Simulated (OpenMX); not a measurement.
**TiSe in OpenMX: convergence with criterion**

Input of the first run (criterion 1.0e-3); the others differ in this setting and in those tied to it:

TiSe.dat

```
System.CurrrentDirectory             ./
System.Name                          TiSe
DATA.PATH                            ./DFT_DATA13
level.of.stdout                      1
level.of.fileout                     0
Species.Number                       2
<Definition.of.Atomic.Species
  Se  Se7.0-s3p2d1           Se_PBE13
  Ti  Ti7.0-s2p2d1           Ti_PBE13
Definition.of.Atomic.Species>

Atoms.Number                         4
Atoms.SpeciesAndCoordinates.Unit     AU
<Atoms.SpeciesAndCoordinates
    1  Se    3.3539605503    2.0176072222    8.9312444350   3.000  3.000
    2  Se   -0.0860700377    3.9962311703    2.8686577742   3.000  3.000
    3  Ti   -0.2422235158   -0.1269912335    5.6388514821   6.000  6.000
    4  Ti    0.0555932746   -0.0707208896    0.3990163137   6.000  6.000
Atoms.SpeciesAndCoordinates>

Atoms.UnitVectors.Unit               AU
<Atoms.UnitVectors
     6.7255352775    0.0000000000    0.0000000000
    -3.3627676388    5.8244844045    0.0000000000
     0.0000000000    0.0000000000   11.7540964952
Atoms.UnitVectors>

scf.XcType                           GGA-PBE
scf.SpinPolarization                 off
scf.ElectronicTemperature            580.226
scf.energycutoff                     400.0
scf.maxIter                          100
scf.EigenvalueSolver                 band
scf.Kgrid                            7 7 5
scf.Mixing.Type                      rmm-diisk
scf.Init.Mixing.Weight               0.05
scf.Min.Mixing.Weight                0.001
scf.Max.Mixing.Weight                0.3
scf.Mixing.History                   25
scf.Mixing.StartPulay                8
scf.criterion                        1.0e-3
scf.stress.tensor                    on
MD.Type                              nomd
```

Potentials or basis: OpenMX 2013 PBE set, Se7.0-s3p2d1, Ti7.0-s2p2d1, grid cutoff 400 Ry.

The run is started by

```bash
$ openmx TiSe.dat -nt 1 > TiSe.std
```

The cell isn't the ideal one: atoms moved at random, drawn with an rms of 0.15 Å.

Hardware: 1 thread of Intel(R) Xeon(R) Platinum 8175M CPU @ 2.50GHz (Skylake/Cascade Lake), with other jobs on the host.

```
criterion  energy less the tightest run, at zero smearing (meV/atom)  SCF cycles  CPU time (s)  peak memory (GiB)
   1.0e-3                                                       0.07          14           200               0.84
   1.0e-4                                                       0.00          16           210               0.84
   1.0e-5                                                       0.00          16           220               0.84
   1.0e-6                                                       0.00          17           220               0.84
   1.0e-7                                                       0.00          18           230               0.84
   1.0e-8                                                       0.00          18           230               0.84
   1.0e-9                                                       0.00          22           250               0.84
  1.0e-10                                                       0.00          23           250               0.84
```

Against the tightest run, the energy stays within 1 meV/atom from 1.0e-3 on. The tightest run that finished is the yardstick and may itself not be fully converged.

Caveat, for the tightest run too: the basis of atomic orbitals isn't converged, which shifts pressures, moduli and gaps.
